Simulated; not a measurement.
**Local coordination and C_Q of ⁴⁷Ti**

Method: Kohn–Sham DFT, PBE, plane waves and PAW, scalar-relativistic, 420 eV cutoff. Q = 302.0 mb (Pyykkö 2018), I = 5/2. The cells come from the COD and the Materials Project (computed, not necessarily observed phases), with the atoms as given or relaxed (PBE, cell held). Calculated pressures reach 3 GPa in size in them. Spin–orbit coupling is left out, which moves gradients at and beside heavy atoms (Ba, Cs, Tl) by some per cent and at some sites by far more. At most two sites a crystal are listed; metals, magnetic cells and gradients under 0.03 × 10²¹ V/m² (0.12 where the gap is under 1 eV) that symmetry doesn't force to zero are left out, and those under about 0.1 are uncertain even in sign.

```json
{"crystal": "Ba4TiN4", "space group": "P-1", "first shell of Ti": "4 N at 1.97–1.99 Å", "C_Q (MHz)": "-19.6", "η": "0.92"}
{"crystal": "Ca7TiN6", "space group": "Ibam", "first shell of Ti": "4 N at 1.95 Å", "C_Q (MHz)": "44.2", "η": "0.01"}
{"crystal": "Sr5Ti2N6", "space group": "C2/c", "first shell of Ti": "4 N at 1.90–1.96 Å", "C_Q (MHz)": "48.7", "η": "0.31"}
{"crystal": "BaTiO3", "space group": "P4mm", "first shell of Ti": "6 O at 1.85–2.17 Å", "C_Q (MHz)": "-0.798", "η": "0.00"}
{"crystal": "Cs2TiI6O18", "space group": "R-3", "first shell of Ti": "6 O at 1.96 Å", "C_Q (MHz)": "-2.43", "η": "0.00"}
{"crystal": "TiTl2I6O18", "space group": "R-3", "first shell of Ti": "6 O at 1.96 Å", "C_Q (MHz)": "-5.90", "η": "0.00"}
```

By the number of first neighbours, |C_Q| spans 20 to 49 MHz with 4, 0.80 to 5.9 MHz with 6.

Where η is near 1 the sign of C_Q means little.

In Ba4TiN4 small gradients can still move by 0.1 × 10²¹ V/m² or more with the k-mesh.

The crystals are a selection from a larger pool of database entries, not a random sample of it.

Time and hardware: 6 timed runs behind this (inputs of 5 to 28 atoms) took 48 s to 4.5 min of wall time each (median 98 s), on 1 to 2 threads of various Arm Neoverse and Intel Xeon processors. Launch command of the longest: `dft run input.yaml --threads 2 --pin off --max-ram 5120MiB --backend cpu --events-out ev --progress --plain --runs-dir out`. The hosts were shared with other jobs. The program was a development build.
